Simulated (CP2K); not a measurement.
Crystal: AlP.

```xyz
2
Lattice="3.8544 0.0000 0.0000 1.9272 3.3380 0.0000 1.9272 1.1127 3.1471" Properties=species:S:1:pos:R:3 pbc="T T T"
P     5.7817    3.3380    2.3604
Al    0.0000    0.0000    0.0000
```

Base run:

| Item | Value |
| --- | --- |
| Program | CP2K 2026.2 |
| Functional | PBE |
| Potentials or basis | POTENTIAL_UZH P GTH-PBE-q5, Al GTH-PBE-q3; TZVP-MOLOPT-PBE-GTH basis |
| Density cutoff | 6123 eV |
| k mesh | 8 × 8 × 8 |
| Occupations | fermi-dirac, width 0.05 eV |
| Spin | no spin polarisation |

Its results: band gap on the k mesh 1.64 eV, indirect (least direct gap 3.35 eV); pressure 2.8 GPa.

Q: The run is repeated on the same cell with these changes: functional from PBE to PBEsol; ngrids from 4 to 5. What comes out?

A: Band gap on the k mesh 1.47 eV, indirect (least direct gap 3.25 eV); pressure 2.3 GPa.

Caveats: the basis of atomic orbitals isn't converged, which shifts pressures, moduli and gaps; the potentials were made for another functional, which shifts forces and pressure (some runs).

Wall-clock times with 2 atoms in the input: PBEsol band structure, 31 s; PBE band structure, 32 s. They ran on 2 threads of Arm Neoverse N1. Launch command: `OMP_NUM_THREADS=2 cp2k.psmp -i alp_bands.inp -o alp_bands.out`. Each time covers all that its run computed. The hosts were shared with other jobs.
